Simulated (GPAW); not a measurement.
PrS in GPAW: convergence with bands over the usual count

Input of the first run (bands over the usual count 0.72); the others differ in this setting and in those tied to it:

The input run.py:

```python
from ase.dft.bandgap import bandgap
from ase.io import read, write
from ase.units import GPa
from gpaw import GPAW, PW

atoms = read('POSCAR')
atoms.set_initial_magnetic_moments([2.0, 0.0])

calc = GPAW(mode=PW(800),
            xc='PBE',
            kpts={'size': (6, 6, 6), 'gamma': True},
            occupations={'name': 'fermi-dirac', 'width': 0.05},
            nbands=16,
            convergence={'density': 1e-05, 'energy': 1e-05},
            maxiter=100,
            txt='gpaw.txt')
atoms.calc = calc
energy = atoms.get_potential_energy()
forces = atoms.get_forces()
stress = atoms.get_stress()
calc.write('gs.gpw')
write('result.traj', atoms)
print(f'Energy: {energy:.6f} eV')
print('Forces (eV/A):')
print(forces.round(4))
print('Stress (GPa):', (stress / GPa).round(3))
print('Moments:', calc.get_magnetic_moments().round(3))
print('Fermi level:', round(calc.get_fermi_level(), 4), 'eV')
print(f'Gap: {bandgap(calc)[0]:.4f} eV, direct: {bandgap(calc, direct=True)[0]:.4f} eV')
```

The input POSCAR:

```
PrS
1.0
    0.0000000000      2.8666000000      2.8666000000
    2.8666000000      0.0000000000      2.8666000000
    2.8666000000      2.8666000000      0.0000000000
Pr S
1 1
Direct
    0.0000000000      0.0000000000      0.0000000000
    0.5000000000      0.5000000000      0.5000000000
```

Potentials or basis: GPAW PAW data sets (gpaw-data 1.2.1), pw.

Run with:

```console
$ OMP_NUM_THREADS=1 python run.py
```

Hardware: 1 thread of Intel(R) Xeon(R) Platinum 8488C (Sapphire Rapids), with other jobs on the host.

| bands over the usual count | energy less the tightest run, at zero smearing (meV/atom) | SCF cycles | CPU time (s) | peak memory (GiB) |
| --- | --- | --- | --- | --- |
| 0.72 | -0.01 | 27 | 63 | 0.22 |
| 0.8 | 0.00 | 17 | 47 | 0.22 |
| 0.9 | 0.00 | 17 | 51 | 0.23 |
| 1 | 0.00 | 17 | 56 | 0.22 |
| 1.3 | 0.00 | 17 | 82 | 0.24 |
| 1.7 | 0.00 | 17 | 86 | 0.25 |
| 2.5 | 0.00 | 17 | 120 | 0.27 |

Against the tightest run, the energy stays within 1 meV/atom from 0.72 on. The tightest run that finished is the yardstick and may itself not be fully converged.

Caveat, for the tightest run too: one-centre terms of the f shell are cut off; the magnetic or orbital state may not be the lowest; spin-orbit coupling is left out, which moves the levels of the heavy elements; without U or exact exchange the f levels are misplaced, which can close gaps and shift moments and volumes. The state reached can hang on the start; a lower one may exist.
